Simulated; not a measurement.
A sound run on AlFe3 (Fm-3m), start Fe2↑ Fe3↑ Fe4↓ (DFT, PBE, PAW with the program's default frozen-core files, scalar-relativistic):

```yaml
crystal:
  lattice:
    - [0.0, 2.8871421494, 2.8871421494]
    - [2.8871421494, 0.0, 2.8871421494]
    - [2.8871421494, 2.8871421494, 0.0]
  atoms:
    - { symbol: Al, position: [0.0, 0.0, 0.0] }
    - { symbol: Fe, position: [0.5, 0.5, 0.5], spin: 3.0 }
    - { symbol: Fe, position: [0.25, 0.25, 0.25], spin: 3.0 }
    - { symbol: Fe, position: [0.75, 0.75, 0.75], spin: -3.0 }
magnetization:
  spin_polarized: true
kpoints:
  mp_grid: { grid: [9, 9, 9] }
scf:
  occupations: { method: fermi_dirac, width: 0.05 }
  lower_state_search: "off"
hamiltonian:
  xc: pbe
  pseudopotentials: { kind: paw }
output:
  forces: true
  stress: true
  eigenvalues: true
  populations: true
  write_density: true
  write_potential: true
  elf: true
  volumetric_format: npy
```

It converged in 47 iterations. Site moments (μB): Al1 -0.09, Fe2 2.42, Fe3 1.97, Fe4 1.97. Cell moment 6.07 μB. Pressure -2.82 GPa.

The input is then changed, output keys apart:

```diff
+  mixing: { algorithm: anderson, beta: 0.9 }
```

How does the run end?

The calculation finished and met its thresholds. Free energy -13979.7160 eV against -13979.7160 eV, cell moment 6.07 μB, pressure -2.82 GPa. The change did no harm here: the energy is that of the sound run to 1 meV per atom.
```
Engine: dft
Pseudopotentials: kind: paw
Pseudopotential: Al, paw, valence charge 3, recommended cutoff 420 eV (normal), Al.paw
Pseudopotential: Fe, paw, valence charge 16, recommended cutoff 420 eV (normal), Fe.paw
Functional definition: PBE
  parameter kappa = 0.804
  parameter beta = 0.06672455060314922
  exchange = pbe_x(kappa = kappa, mu = beta*pi^2/3)
  correlation = pbe_c(beta = beta)
Crystal: 4 atoms, lattice volume = 48.132 Å³
Basis set: ecut = 420 eV, 941 PW (Γ), exchange–correlation on 60×60×60 points (8 copies of the dense FFT grid, shifted against one another)
Bands: 36, of which v1, the nominal top of the filled ones, is band 26 counted from 1 (25 counted from 0)
Symmetry: 24 space group operations
Space group: F-43m (ITA 216), of the structure as read, at distance tolerance 3.6e-5 Å
Magnetic group: BNS 216.74 (UNI 1576), of the structure as read, at distance tolerance 3.6e-5 Å
k-points: 35 of 729 (time reversal used)
Non-local potential: Al, projectors of the file, l = 0: 2, l = 1: 2, l = 2: 1
Non-local potential: Fe, projectors of the file, l = 0: 3, l = 1: 2, l = 2: 3, l = 3: 1
[...]
--- Stress (GPa, compression-positive) ---
       -2.820277      -0.000000       0.000000
       -0.000000      -2.820277      -0.000000
        0.000000      -0.000000      -2.820277
  P = ⅓ Tr σ = -2.8203 GPa (-28.203 kbar)
--- Band table (eV; the first three rows and the last of 70) ---
  k-point 0 ↑: bands = ["-72.4322", "-72.0209", "-72.0123", "-38.4907", "-38.4907", "-38.4907", "-38.1013", "-38.1013", "-38.1013", "-38.0402", "-38.0402", "-38.0402", "6.2091", "11.6839", "11.6839", "12.1397", "12.1397", "12.1397", "12.9887", "12.9887", "12.9887", "14.6041", "14.6041", "14.7934", "14.7934", "14.7934", "15.1302", "15.1302", "21.2590", "21.2590", "21.2590", "21.5191", "21.5191", "2 …
  k-point 1 ↑: bands = ["-72.4319", "-72.0209", "-72.0127", "-38.4917", "-38.4917", "-38.4909", "-38.0992", "-38.0992", "-38.0970", "-38.0448", "-38.0413", "-38.0413", "6.3847", "11.6678", "11.6678", "12.0479", "12.2578", "12.2578", "12.9778", "12.9778", "12.9821", "14.5796", "14.5796", "14.6334", "14.6926", "14.6926", "15.1571", "15.1571", "19.5471", "20.7574", "20.7574", "21.6730", "21.9884", "2 …
  k-point 2 ↑: bands = ["-72.4310", "-72.0206", "-72.0137", "-38.4943", "-38.4943", "-38.4907", "-38.0937", "-38.0937", "-38.0863", "-38.0565", "-38.0444", "-38.0444", "6.8997", "11.6819", "11.6819", "11.7869", "12.4996", "12.4996", "12.8307", "12.9753", "12.9753", "14.3414", "14.3823", "14.3823", "14.6159", "14.6159", "15.1605", "15.1605", "17.7021", "20.3370", "20.3370", "21.4393", "21.8129", "2 …
  k-point 34 ↓: bands = ["-69.7334", "-69.7321", "-69.5722", "-35.9485", "-35.9029", "-35.8897", "-35.8743", "-35.8189", "-35.8177", "-35.6479", "-35.6363", "-35.6175", "9.8443", "11.2368", "11.6994", "12.4034", "13.9977", "14.4524", "14.4830", "14.6759", "15.2496", "15.3504", "15.4451", "16.0633", "16.9071", "16.9506", "17.1661", "17.2415", "17.5098", "17.7498", "17.8051", "23.2651", "23.5940", " …
--- Löwdin populations: 4 sites ---
  site symbol       q [e]    m [muB]
     0     Al      3.7267    -0.3089
     1     Fe     15.5310     2.4725
     2     Fe     15.6060     2.0234
     3     Fe     15.6061     2.0233
  spilling = 0.010396 (of n_electrons = 51.000000)
```

Of two timed runs behind this (inputs of 4 atoms), the shorter took 54 s of wall time and the longer 68 s, on 2 threads of AMD EPYC 7R43 (Zen 3). Launch command: `dft run input.yaml --threads 2 --pin off --max-ram 6144MiB --backend cpu --events-out ev --progress --plain --runs-dir out`. The hosts were shared with other jobs. The program was a development build.
